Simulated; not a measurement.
TaMo under pressure

Computed with DFT PBE, scalar-relativistic, plane waves, PAW. Run with 420 eV cutoff, 16×16×10 k-mesh, Gaussian smearing of 0.10 eV, no spin polarisation.

The relaxed crystal:

```yaml
crystal:
  lattice:
    - [1.61796, -2.32968, 0.00000]
    - [1.61796, 2.32968, 0.00000]
    - [0.00000, 0.00000, 4.48177]
  atoms:
    - { symbol: Ta, position: [0.50000, 0.50000, 0.50000] }
    - { symbol: Mo, position: [0.00000, 0.00000, 0.00000] }
```

Cell and atoms are relaxed at each pressure within the symmetry of the start, at zero temperature, so transitions that lower the symmetry aren't seen. The k-mesh given is that at zero pressure and may differ at others.

Spin–orbit coupling is left out, which can shift energies with elements as heavy as these.

Question: Give the structure at 2 GPa.

Answer:
```yaml
crystal:
  lattice:
    - [1.61326, -2.32250, 0.00000]
    - [1.61326, 2.32250, 0.00000]
    - [0.00000, 0.00000, 4.46974]
  atoms:
    - { symbol: Ta, position: [0.50000, 0.50000, 0.50000] }
    - { symbol: Mo, position: [0.00000, 0.00000, 0.00000] }
```
Symmetry: Cmmm, No. 65, orthorhombic system. Conventional cell: a = 3.227 Å, b = 4.645 Å, c = 4.470 Å, α = 90.00°, β = 90.00°, γ = 90.00°. Ta (site symmetry mmm) has 4 Mo at 2.76 Å and 4 Ta at 2.83 Å as nearest neighbours. Mo (site symmetry mmm) has 4 Ta at 2.76 Å and 4 Mo at 2.83 Å as nearest neighbours.

Timing: 7 of the runs behind this (inputs of 2 atoms) needed 42 to 60 s of wall time each (median 52 s), on one thread (processor not recorded). Among them: PBE cell relaxation, 52 s. The program was a development build.
